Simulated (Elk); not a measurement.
Runs of Elk 11.2.3 (patched build) on Ge. It takes space group I4_1/amd (No. 141, tetragonal). The conventional cell has a = 5.149 Å, b = 5.149 Å, c = 2.795 Å, α = 90.00°, β = 90.00°, γ = 90.00°. Ge (site symmetry -4m2) has 6 Ge at 2.67 to 2.79 Å as nearest neighbours. This isn't the form of Ge at room conditions, which is diamond.

```csv
task,level,potentials or basis,spin,cell,k mesh,muffin-tin radii,gmaxvr,nxlo,lorbcnd,nempty,rgkmax,gap on the mesh (eV),V0 of scaled cells (Å³/atom),B0 (GPa)
equation of state,LDA,APW+lo converged,off,as given,11 × 11 × 11,Ge 2.36 bohr,20,2,yes,8,10,-,17.95,82
single point,PBEsol,APW+lo converged,off,as given,11 × 11 × 11,Ge 2.36 bohr,20,2,yes,8,10,none,-,-
single point,PBEsol,APW+lo,off,"atoms moved at random, drawn with an rms of 0.05 Å",11 × 11 × 11,Ge 2.32 bohr,14,-,-,8,8,none,-,-
equation of state,PBEsol,APW+lo converged,off,as given,11 × 11 × 11,Ge 2.36 bohr,20,2,yes,8,10,-,18.39,(a)
```

Alike in all rows: smearing fermi-dirac 0.05 eV.

Question: Estimate the missing entries.

Answer: (a) 78.

Caveats: the cell was scaled at fixed shape and fractional positions, which overstates the stiffness of a crystal with free parameters, most of all of layers and chains (some runs); some core charge leaks from the spheres (some runs).

A k mesh can miss the band edges, and the runs leave out spin-orbit coupling on Ge.

A gap of «none» marks a metal or a gap under the smearing width.

Wall time of the runs with 2 atoms in the input: PBEsol single point (3 runs), 4.7 to 19 min each; LDA equation of state, 17 min. They ran on 2 threads of Arm Neoverse V2. Launch command: `OMP_NUM_THREADS=2 elk`. Each time covers all that its run computed. The hosts were shared, so the times are rough.
